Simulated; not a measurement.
Set up this calculation, as the native input.

- Task: relaxation of cell and atoms
- Functional: revPBE
- Dispersion: D4
- Potentials or basis: built-in PAW
- Cutoff: 420 eV (not typed: the program's choice for these potentials)
- k mesh: 7 × 7 × 7
- Occupations: fermi-dirac, width 0.05 eV
- Spin: no spin polarisation

The system is Nb2O5.

```xyz
7
Lattice="6.5037 -1.9294 0.0000 6.5037 1.9294 0.0000 -0.0588 0.0000 4.0182" Properties=species:S:1:pos:R:3 pbc="T T T"
Nb    1.9019    0.0000    0.2735
Nb   11.0468    0.0000    3.7447
O     4.0375    0.0000    3.9964
O     8.9111    0.0000    0.0218
O     0.0000    0.0000    0.0000
O     1.9083    0.0000    2.0719
O    11.0404    0.0000    1.9463
```

The cell comes from a database or a generator and needn't be the stable form of this composition.

These files were run (other wordings do the same):

input.yaml

```yaml
crystal:
  lattice:
    - [6.50374274, -1.9294121456, 0.0]
    - [6.50374274, 1.9294121456, 0.0]
    - [-0.0588419204, 0.0, 4.0181868313]
  atoms:
    - { symbol: Nb, position: [0.14652102, 0.14652102, 0.06806072] }
    - { symbol: Nb, position: [0.85347898, 0.85347898, 0.93193928] }
    - { symbol: O, position: [0.31489838, 0.31489838, 0.99456797] }
    - { symbol: O, position: [0.68510162, 0.68510162, 0.00543203] }
    - { symbol: O, position: [0.0, 0.0, 0.0] }
    - { symbol: O, position: [0.149038, 0.149038, 0.51562655] }
    - { symbol: O, position: [0.850962, 0.850962, 0.48437345] }
hamiltonian:
  xc: revpbe
  pseudopotentials: { kind: paw }
  dispersion: d4
kpoints:
  mp_grid: { grid: [7, 7, 7] }
scf:
  occupations: { method: fermi_dirac, width: 0.05 }
output:
  forces: true
  stress: true
  eigenvalues: true
relax:
  f_tol: 0.01
  max_steps: 40
  cell: { stress_tol: 0.05 }
```

Potentials or basis: built-in PAW.

The run is started by

```console
$ dft run input.yaml --threads 4 --pin off --max-ram 11264MiB --backend cpu --events-out ev --progress --plain --runs-dir out
```

Results of the run:

```
Relaxed volume                         : 14.12 Å³/atom
Relaxed cell                           : a = 6.733 Å, b = 6.733 Å, c = 4.003 Å, α = 90.78°, β = 90.78°, γ = 33.01°
Space group after relaxing (to 0.05 Å) : C2/m (No. 12)
Energy gained by relaxing              : 5.3 meV/atom
Ionic steps                            : 9
Pressure after relaxing                : 0.0 GPa
Band gap on the k mesh                 : 2.45 eV, indirect (least direct gap 3.05 eV)
```

Caveat: odd divisions of the mesh miss points on the zone boundary, where band edges often lie, so the gap on the mesh can be too wide; the plane-wave basis is chosen anew once the cell has moved, so the energies of steps on either side of that aren't comparable; the pressure holds a Pulay correction of +0.5 GPa for the finite cutoff; the PAW data sets come from PBE, with cores solved anew for the run's functional, which leaves a small shift of forces and pressure.

Wall time 23 s on 4 threads of Intel(R) Xeon(R) 6975P-C (Granite Rapids), on a shared host, peak memory 0.67 GiB.
